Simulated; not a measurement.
## Convergence of CaMg$_{2}$ with the plane-wave cutoff

Computed with DFT PBE, scalar-relativistic, plane waves, PAW.

```cif
data_structure
_symmetry_space_group_name_H-M 'P 1'
_symmetry_Int_Tables_number 1
_cell_length_a 6.6216
_cell_length_b 6.5611
_cell_length_c 6.5239
_cell_angle_alpha 147.216
_cell_angle_beta 146.932
_cell_angle_gamma 47.447
_cell_volume 83.35
loop_
_atom_site_label
_atom_site_type_symbol
_atom_site_fract_x
_atom_site_fract_y
_atom_site_fract_z
_atom_site_occupancy
Ca1 Ca 0.49171 0.51296 0.00334 1
Mg1 Mg 0.81945 0.80062 0.98948 1
Mg2 Mg 0.17812 0.17498 0.97772 1
```

```json
{
 "Γ-centred k-mesh": "8×8×12",
 "occupation rule": "Gaussian smearing, 0.1 eV",
 "spin treatment": "unpolarised",
 "valence charge of the PAW sets": "Ca 10, Mg 10"
}
```

The atoms stay fixed while the plane-wave cutoff is varied. ΔE is the energy extrapolated to zero smearing, less that of the reference run (420 eV). The cell was strained and its atoms displaced at random, so that forces don't vanish. Pressure is positive in compression and holds a correction for the finite cutoff (Pulay stress).

Question: One run gave ΔE = 1647 meV/atom and P = 0.75 GPa. Which plane-wave cutoff did it use, of 200, 250, 300, 350?

Answer: 200 eV. All runs:

```csv
cutoff (eV),ΔE (meV/atom),P (GPa),largest change of a force component (eV/Å),plane waves at Γ
200,1647,0.75,0.045,549
250,194,0.71,0.001,749
300,17.6,0.66,0.002,983
350,0.96,0.64,0.000,1223
420,0.00,0.64,0.000,1617
```

Run times: 5 timed runs behind this (PBE single point; inputs of 3 atoms) needed 7.5 to 18 s of wall time each (median 10 s), on 2 threads (processor not recorded). The program was a development build.
